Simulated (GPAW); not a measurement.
GaN:

```
Ga N
1.0
     3.18000    0.00000    0.00000
    -1.59000    2.75396    0.00000
     0.00000    0.00000    5.16600
Ga N
2 2
Direct
  0.66667 0.33333 0.50000
  0.33333 0.66667 0.00000
  0.66667 0.33333 0.87500
  0.33333 0.66667 0.37500
```

| Quantity | Value |
| --- | --- |
| Program | GPAW 26.7.0 |
| Task | relaxation of cell and atoms |
| Functional | LDA |
| Potentials or basis | the program's PAW data sets (release 1.2.1) made for this functional |
| Cutoff | 800 eV |
| Basis | pw |
| k mesh | 7 × 7 × 4 |
| Occupations | fermi-dirac, width 0.05 eV |
| Spin | no spin polarisation |

At the start: pressure 3.3 GPa; volume 11.31 Å³/atom.

**Question.** How do energy, volume and symmetry change on relaxing?

**Answer.** Over 6 steps the energy falls by 2.9 meV/atom and the volume is 11.48 Å³/atom (+1.5 %); space group P6_3mc (No. 186, to 0.05 Å).

The path:
```csv
step,energy change (eV),largest force (eV/Å),pressure (GPa),volume (Å³)
1,0.0000,0.1692,3.31,45.24
2,-0.0040,0.0836,2.72,45.36
3,-0.0096,0.0611,1.14,45.68
4,-0.0105,0.0611,0.60,45.79
5,-0.0115,0.0253,0.01,45.91
6,-0.0116,0.0054,-0.03,45.92
```

Final structure:
```
CELL_PARAMETERS angstrom
3.19437 0.00000 0.00000
-1.59718 2.76640 0.00000
0.00000 0.00000 5.19644
ATOMIC_POSITIONS crystal
Ga 0.66667 0.33333 0.49903
Ga 0.33333 0.66667 0.99903
N 0.66667 0.33333 0.87597
N 0.33333 0.66667 0.37597
```

Caveat: the data sets keep Ga 3d, Li 1s and Be 1s frozen, and some such compounds lay over 1.5 % in volume off other programs; the real-space grid changes only in steps as the cell moves.

Timing: the LDA cell relaxation behind this (4 atoms in its input) took 45 s of wall time on one thread of AMD EPYC 9R45 (Zen 5). The host was shared, so the time is rough.
